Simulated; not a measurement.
# Varying the input for YP

The reference input for the program (plane-wave DFT with PAW):

```yaml
crystal:
  lattice:
    - [0.0, 2.831, 2.831]
    - [2.831, 0.0, 2.831]
    - [2.831, 2.831, 0.0]
  atoms:
    - { symbol: "Y", position: [0.5, 0.5, 0.5] }
    - { symbol: P, position: [0.0, 0.0, 0.0] }
basis:
  ecutwfc: 420
kpoints:
  mp_grid: { grid: [8, 8, 8] }
hamiltonian:
  xc: pbe
scf:
  occupations: { method: gaussian, width: 0.1 }
output:
  forces: true
  stress: true
  eigenvalues: true
```

Command:

```bash
dft run input.yaml --threads 1 --pin off --max-ram 1331MiB --backend cpu --events-out ev --progress --plain --runs-dir out
```

The run converges in 6 SCF iterations on 29 irreducible k-points: pressure 0.33 GPa, no gap.

Settings here are deliberately varied, not converged. Each trial's input is given as a difference from the reference's; energies are extrapolated to zero smearing where there is one, and pressure is positive in compression.

Trial 1:

```diff
 basis:
-  ecutwfc: 420
+  ecutwfc: "41 Ry"
 hamiltonian:
+  dispersion: d4
```

The run converges in 6 SCF iterations on 29 irreducible k-points: pressure -2.12 GPa, no gap.

Trial 2:

```diff
 hamiltonian:
-  xc: pbe
+  xc: pbesol
 scf:
+  mixing: { algorithm: anderson }
+  initial_density: { chi_scale: 0, normalization: atom }
+  max_iter: 67
```

The run converges in 7 SCF iterations on 29 irreducible k-points: pressure -2.72 GPa, no gap.

Trial 3:

```diff
 kpoints:
-  mp_grid: { grid: [8, 8, 8] }
+  mp_grid: { grid: [6, 6, 6], shift: [0.03, 0.38, 0.24] }
 scf:
+  mixing: { ndim: 3 }
+  max_iter: 79
 output:
+  dos: { method: smearing }
```

The run converges in 6 SCF iterations on 216 irreducible k-points: energy 0.33 meV per atom below the reference, pressure 0.36 GPa, no gap. It warns that the mesh lowers the symmetry.

Trial 4 (strained):

```diff
 crystal:
   lattice:
-    - [0.0, 2.831, 2.831]
-    - [2.831, 0.0, 2.831]
-    - [2.831, 2.831, 0.0]
+    - [0.0085370293, 2.8167764248, 2.8655441076]
+    - [2.853230916, 0.0243487913, 2.8497323456]
+    - [2.8234603405, 2.7711940874, 0.0541193667]
+  symmetry: { time_reversal: false }
 basis:
-  ecutwfc: 420
+  ecutwfc: 180
 hamiltonian:
-  xc: pbe
+  xc: lda
 scf:
-  occupations: { method: gaussian, width: 0.1 }
+  occupations: { method: fermi_dirac, width: 0.35 }
```

The program refuses the input:

```text
Error: inconsistent input (crystal.symmetry.time_reversal, crystal.symmetry.detect): time_reversal: false is refused where crystal.symmetry.detect is not typed false — with detection left on, false cannot take time reversal from the run: detection, or the section that takes its place, decides whether it is kept …
```

Next try, with these keys changed back:

```diff
 crystal:
   lattice:
-    - [0.0085370293, 2.8167764248, 2.8655441076]
-    - [2.853230916, 0.0243487913, 2.8497323456]
-    - [2.8234603405, 2.7711940874, 0.0541193667]
+    - [0.0, 2.831, 2.831]
+    - [2.831, 0.0, 2.831]
+    - [2.831, 2.831, 0.0]
```

The message stays the same; the change is kept.

Next try, with these keys changed back:

```diff
 crystal:
-  symmetry: { time_reversal: false }
```

The run converges in 6 SCF iterations on 29 irreducible k-points: pressure -4.04 GPa (unreliable at so low a cutoff), no gap. It warns that the cutoff lies under the recommended one, 420 eV for these potentials.

Trial 5 (origin moved):

```diff
 crystal:
   atoms:
-    - { symbol: "Y", position: [0.5, 0.5, 0.5] }
-    - { symbol: P, position: [0.0, 0.0, 0.0] }
+    - { symbol: "Y", position: [1.217, 1.217, 0.707] }
+    - { symbol: P, position: [0.717, 0.717, 0.207] }
 basis:
-  ecutwfc: 420
+  ecutwfc: 640
 scf:
+  n_extra_bands: 5
 output:
-  forces: true
+  forces: false
```

The run converges in 6 SCF iterations on 29 irreducible k-points: energy 0.28 meV per atom below the reference, pressure 0.33 GPa, no gap.

Trial 6:

```diff
 basis:
-  ecutwfc: 420
+  ecutwfc: "15 Ha"
 hamiltonian:
+  dispersion: rvv10
 scf:
-  occupations: { method: gaussian, width: 0.1 }
+  occupations: { method: cold, width: 0.06 }
+  max_iter: 91
```

The program refuses the input:

```text
Error: inconsistent input (hamiltonian.dispersion, hamiltonian.xc): `dispersion: rvv10` has no transferable b for PBE exchange — Sabatini et al. (2013) fitted b=6.3 to rPW86, and the PBE refits of Peng & Perdew (2017) are task-dependent (b=6.6 S22 / b=10.0 layered). Use `xc: {exchange: rpw86 …
```

Next try, with these keys changed back:

```diff
 hamiltonian:
-  dispersion: rvv10
```

The run converges in 5 SCF iterations on 29 irreducible k-points: energy 0.22 meV per atom above the reference, pressure 0.29 GPa, no gap. It warns that the cutoff lies under the recommended one, 420 eV for these potentials.

Trial 7 (strained):

```diff
 crystal:
   lattice:
-    - [0.0, 2.831, 2.831]
-    - [2.831, 0.0, 2.831]
-    - [2.831, 2.831, 0.0]
+    - [0.0694280182, 2.8341106357, 2.826802923]
+    - [2.8363627749, 0.0207319505, 2.8754989906]
+    - [2.8136385242, 2.8600824526, 0.0434562013]
 basis:
+  ecutrho_ratio: 6
 kpoints:
-  mp_grid: { grid: [8, 8, 8] }
+  mp_grid: { grid: [6, 6, 6] }
```

The run converges in 6 SCF iterations on 112 irreducible k-points: energy 11.1 meV per atom above the reference, pressure 1.67 GPa, no gap.

Trial 8:

```diff
 hamiltonian:
-  xc: pbe
+  xc: blyp
```

The run converges in 6 SCF iterations on 29 irreducible k-points: pressure 4.27 GPa, no gap.

Trial 9:

```diff
 basis:
-  ecutwfc: 420
+  ecutwfc: "19 Ha"
 scf:
-  occupations: { method: gaussian, width: 0.1 }
+  occupations: { method: cold, width: 0.084 }
+  n_extra_bands: 3
```

The run converges in 5 SCF iterations on 29 irreducible k-points: energy 0.10 meV per atom below the reference, pressure 0.30 GPa, no gap.

Trial 10:

```diff
 basis:
-  ecutwfc: 420
+  ecutrho_ratio: 10
 kpoints:
-  mp_grid: { grid: [8, 8, 8] }
+  mp_grid: { kspacing: 0.92 }
 scf:
+  mixing: { ndim: 2, preconditioner: none }
+  initial_density: { chi_scale: 0, normalization: atom }
+  convergence: { dr2_threshold: -1.0e-06 }
+  max_iter: 76
```

The program refuses the input:

```text
Error: invalid value for `scf.convergence.dr2_threshold`: must be finite and > 0; got -0.000001 eV
```

Next try, with these keys changed back:

```diff
 scf:
-  convergence: { dr2_threshold: -1.0e-06 }
```

The run converges in 8 SCF iterations on 4 irreducible k-points: energy 115 meV per atom above the reference, pressure 0.63 GPa, no gap.